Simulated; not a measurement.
## What DFT gives for SrPb$_{3}$

```
CELL_PARAMETERS angstrom
4.98047 0.00000 0.00000
0.00000 4.98047 0.00000
0.00000 0.00000 5.03965
ATOMIC_POSITIONS crystal
Sr 0.00000 0.00000 0.00000
Pb 0.50000 0.50000 0.00000
Pb 0.00000 0.50000 0.50000
Pb 0.50000 0.00000 0.50000
```

Method: PBE, no spin polarisation; PAW, plane waves to 420 eV, 7×7×7 Γ-centred mesh, fermi-dirac occupations (width 0.1 eV), atoms fixed.

Question: What do density and ELF say about some of the short contacts?

Answer: Sr–Pb at 3.52 Å: least valence density 0.09 e/Å³ and ELF 0.08 there. Pb–Pb at 3.52 Å: least valence density 0.12 e/Å³ and ELF 0.25 there. These are pseudo-fields; inside the PAW spheres they differ from the all-electron ones.

Question: Is it stable against the elements?

Answer: -0.34 eV an atom against the elements' usual phases (free molecules for gases, crystals otherwise, with no correction for O₂ or N₂), so it is bound against them; other compounds may still compete. Relaxing would lower it.

Question: What does the stress say?

Answer: The pressure is 1.2 GPa (compression positive), so with the atoms held at these fractions the cell would first expand.

Question: What happens at the Fermi level?

Answer: It is a metal, with about 1.4 states/eV a cell as the mean within 0.25 eV of the Fermi level, mostly Pb p (81 %).

Origin: a database entry at a rescaled volume.

Timing: the run behind this (4 atoms in its input) took 53 s of wall time on one thread (processor not recorded). The program was a development build.
